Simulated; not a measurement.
What a change of settings does to a run on AgAsSe₂

The cell is COD entry 1509200, as deposited and not checked against the literature; nothing was relaxed.

First run: DFT, PBE, PAW with the program's default frozen-core files, scalar-relativistic.

Command: `dft run input.yaml --threads 1 --pin off --max-ram 3072MiB --backend cpu --events-out ev --progress --plain --runs-dir out` The run took about 47 s on 1 thread of a shared machine.

```yaml
crystal:
  lattice:
    - [1.9575001178, 1.13016322, 6.792]
    - [-1.9575001178, 1.13016322, 6.792]
    - [0.0, -2.2603264399, 6.792]
  atoms:
    - { symbol: Ag, position: [0.5, 0.5, 0.5] }
    - { symbol: As, position: [0.0, 0.0, 0.0] }
    - { symbol: Se, position: [0.26, 0.26, 0.26] }
    - { symbol: Se, position: [0.74, 0.74, 0.74] }
kpoints:
  mp_grid: { grid: [7, 7, 7] }
  band_path:
    path:
      - [0.0, 0.0, 0.0]
      - [0.5, 0.5, 0.5]
      - [0.8148748623, 0.1851251377, 0.5]
      - [0.5, -0.1851251377, 0.1851251377]
      - [0.5, 0.0, 0.0]
      - [0.0, 0.0, 0.0]
      - [0.3425625689, -0.3425625689, 0.0]
      - [0.6574374311, 0.0, 0.3425625689]
      - [0.5, 0.0, 0.5]
    npoints: 14
scf:
  occupations: { method: fermi_dirac, width: 0.03 }
hamiltonian:
  xc: pbe
  pseudopotentials: { kind: paw }
output:
  forces: true
  stress: true
  eigenvalues: true
  efg: { contact_densities: true }
  populations: true
  bader: true
  dos: { projected: true, de: 0.2, e_range: [-14, 8] }
  write_density: true
  write_potential: true
  elf: true
  volumetric_format: npy
```

Result: converged; pressure -0.59 GPa; largest force 0.591 eV/Å; gap on the k mesh 0.13 eV (the mesh can miss the band edges); 7 SCF iterations.

A second run of a changed input logged this at its end:

```
Error: YAML parse error: error: line 29 column 7: hamiltonian.xc: unknown variant `gga`, expected one of `lda`, `lda-pw`, `pw92`, `pbe`, `pbesol`, `rpbe`, `revpbe`, `blyp`, `pbe0`, `revpbe0`, `b3lyp`, `b3lyp5`, `hse06`, `wpbeh`, `hiss`, `lc_wpbe`, `cam_b3lyp`, `hf`, `r2scan`, `r2scanh`, `r2scan0`, `r2scan50`
  --> <input>:29:7
   |
27 |   max_iter: 50
28 | hamiltonian:
29 |   xc: gga
   |       ^ hamiltonian.xc: unknown variant `gga`, expected one of `lda`, `lda-pw`, `pw92`, `pbe`, `pbesol`, `rpbe`, `revpbe`, `blyp`, `pbe0`, `revpbe0`, `b3lyp`, `b3lyp5`, `hse06`, `wpbeh`, `hiss`, `lc_wpbe`, `cam_b3lyp`, `hf`, `r2scan`, `r2scanh`, `r2scan0`, `r2scan50`
30 |   pseudopotentials: { kind: paw }
31 | output:
   |
```

**Question.** What was wrong with the input?

**Answer.** An unknown functional, by this change (others could give a like log):
```diff
@@ -25,6 +25,7 @@
 scf:
   occupations: { method: fermi_dirac, width: 0.03 }
+  max_iter: 50
 hamiltonian:
-  xc: pbe
+  xc: gga
   pseudopotentials: { kind: paw }
 output:
@@ -34,9 +35,3 @@
   efg: { contact_densities: true }
   populations: true
-  bader: true
-  dos: { projected: true, de: 0.2, e_range: [-14, 8] }
-  write_density: true
-  write_potential: true
-  elf: true
-  volumetric_format: npy
```
